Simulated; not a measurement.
Input for the program (plane-wave DFT, PAW):

```yaml
crystal:
  lattice:
    - [2.415, -5.665, 0.0]
    - [2.415, 5.665, 0.0]
    - [0.0, 0.0, 4.04]
  atoms:
    - { symbol: Sr, position: [0.64, 0.36, 0.75] }
    - { symbol: Sr, position: [0.36, 0.64, 0.25] }
    - { symbol: Si, position: [0.9526335404, 0.0846335404, 0.75] }
    - { symbol: Si, position: [0.066, 0.934, 0.25] }
basis:
  ecutwfc: 420
kpoints:
  mp_grid: { grid: [8, 8, 10] }
hamiltonian:
  xc: pbesol
scf:
  occupations: { method: gaussian, width: 0.1 }
output:
  forces: true
  stress: true
  eigenvalues: true
  write_density: true
  write_potential: true
  elf: true
  volumetric_format: npy
```

Run as
```bash
dft run input.yaml --threads 1 --pin off --max-ram 1331MiB --backend cpu --events-out ev --progress --plain --runs-dir out
```

These are results of DFT PBEsol, scalar-relativistic, plane waves, PAW, not measurements.

From the run's log, abridged:

```
Pseudopotentials: kind: paw
Pseudopotential: Sr, paw, valence charge 10, recommended cutoff 420 eV (normal)
Pseudopotential: Si, paw, valence charge 4, recommended cutoff 420 eV (normal)
Functional definition: PBEsol
Crystal: 4 atoms, lattice volume = 110.542 Å³
Basis set: ecut = 420 eV, 2167 PW (Γ), exchange–correlation on 90×90×60 points (8 copies of the dense FFT grid, shifted against one another)
Bands: 18, of which v1, the nominal top of the filled ones, is band 14 counted from 1 (13 counted from 0)
Symmetry: 2 space group operations
Space group: Pm (ITA 6), of the structure as read, at distance tolerance 4.8e-5 Å
k-points: 204 of 640 (time reversal used)
Initial density: superposition of atomic densities (neutral atoms: chi_scale 0, normalization atom), corrected by the library's trained network
Initial wavefunctions: pseudopotential atomic-orbital guess
Functional: x = pbesol(κ = 0.804, μ = 0.12345679), c = pbesol(β = 0.046)
SCF iter   1: F=—  HF=-8229.461309 eV  |F-HF|=—  |Δ(HF+E_count)|=         —  Δρ=3.70e-3  dr2=4.56e-2  ethr=1.77e-3  ⟨swp⟩=8.0  Hψ=24420  notcnv=0
SCF iter   2: F=—  HF=-8229.454440 eV  |F-HF|=—  |Δ(HF+E_count)|=   6.87e-3  Δρ=2.20e-3  dr2=1.77e-2  ethr=1.63e-4  ⟨swp⟩=1.1  Hψ=5404  notcnv=0
SCF iter   3: F=—  HF=-8229.450092 eV  |F-HF|=—  |Δ(HF+E_count)|=   4.35e-3  Δρ=3.95e-4  dr2=1.31e-4  ethr=6.30e-5  ⟨swp⟩=2.0  Hψ=4848  notcnv=0
SCF iter   4: F=—  HF=-8229.450106 eV  |F-HF|=—  |Δ(HF+E_count)|=   1.44e-5  Δρ=1.01e-4  dr2=2.30e-5  ethr=4.68e-7  ⟨swp⟩=2.2  Hψ=5924  notcnv=0
SCF iter   5: F=—  HF=-8229.450108 eV  |F-HF|=—  |Δ(HF+E_count)|=   1.69e-6  Δρ=2.97e-5  dr2=1.44e-6  ethr=8.21e-8  ⟨swp⟩=2.1  Hψ=4693  notcnv=0
SCF iter   6: F=—  HF=-8229.450108 eV  |F-HF|=—  |Δ(HF+E_count)|=   2.48e-7  Δρ=7.23e-6  dr2=1.09e-7  ethr=5.16e-9  ⟨swp⟩=2.6  Hψ=5975  notcnv=0
SCF iter   7: F=-8229.450108 eV  HF=-8229.450108 eV  |F-HF|=8.86e-10  |Δ(HF+E_count)|=   3.78e-9  Δρ=1.40e-6  dr2=4.59e-9  ethr=3.57e-10  ⟨swp⟩=12.3  Hψ=31323  notcnv=0
SCF 1 converged in 7 iterations: F = -8229.450108 eV  dr2 = 4.59e-9
SCF converged after 7 iterations
Free energy (F): -8229.450108 eV
Harris-Foulkes:  -8229.450108 eV  (|F-HF|=8.86e-10)
Internal energy: -8229.441908 eV  (E = F + TS)
E sigma→0 (E₀):  -8229.446008 eV
Entropy (-TS):   -0.008200 eV (-2.050 meV/atom)
Fermi energy:    7.676929 eV
--- Per-component energies (eV) ---
  E_band       = -180.557869
  E_kinetic    = 569.184447
  E_local      = -1369.681287  (includes V_loc(G=0)·N_el)
  E_nonlocal   = 457.636800
  E_hartree    = 332.904895
  E_xc         = -452.083935
  E_vxc        = -415.963647  (∫ρ·V_xc dr)
  E_paw        = -6286.260794  (= ΣΔE_a)
  E_vpaw       = -87.544715  (= ΣTr[D̂ρ^β])
  E_aug_tail   = 0.000010  (compensation charges beyond the density's cutoff)
  E_ewald      = -1481.473861
  E_core_change = 0.331816  (= ΣΔE_core)
  E_smearing   = -0.008200  (= −TS)
--- Forces (eV/Å), atoms counted from 1 ---
  atom   1  Sr     0.06815304     0.08163281     0.00000000
  atom   2  Sr     0.19135564    -0.08224745     0.00000000
  atom   3  Si    -0.27883063    -0.27949215     0.00000000
  atom   4  Si     0.01931901     0.28010601     0.00000000
--- Stress (GPa, compression-positive) ---
       -1.697265      -0.095213       0.000000
       -0.095213      -1.534574       0.000000
        0.000000       0.000000      -1.622078
  P = ⅓ Tr σ = -1.6180 GPa (-16.180 kbar)
--- Band table (eV; the first three rows and the last of 204) ---
  k-point 0: bands = ["-27.7190", "-27.6691", "-10.0238", "-9.8230", "-9.7558", "-9.7394", "-9.6281", "-9.5853", "-1.9557", "2.4764", "5.4333", "5.5586", "6.0271", "7.3039", "8.6217", "8.7798", "10.2069", "10.6842"]
  k-point 1: bands = ["-27.7168", "-27.6693", "-10.0124", "-9.8186", "-9.7571", "-9.7546", "-9.6354", "-9.6112", "-1.8632", "2.4704", "5.3709", "5.5235", "5.5847", "7.9155", "8.3838", "8.7273", "10.1250", "10.3469"]
  k-point 2: bands = ["-27.7105", "-27.6701", "-9.9801", "-9.8068", "-9.8016", "-9.7522", "-9.6786", "-9.6575", "-1.5902", "2.3287", "4.6093", "5.6492", "5.7648", "7.7749", "8.4299", "8.6654", "9.4553", "9.9068"]
  k-point 203: bands = ["-27.6831", "-27.6830", "-10.0293", "-10.0283", "-9.7618", "-9.7611", "-9.6580", "-9.6577", "0.3180", "0.3196", "4.6453", "4.6485", "6.5341", "6.5347", "8.7932", "8.7971", "9.7994", "9.8280"]
```

The run converged.

Cost: the PBEsol single point behind this (4 atoms in its input) needed 99 s of wall time on one thread (processor not recorded). The program was a development build.
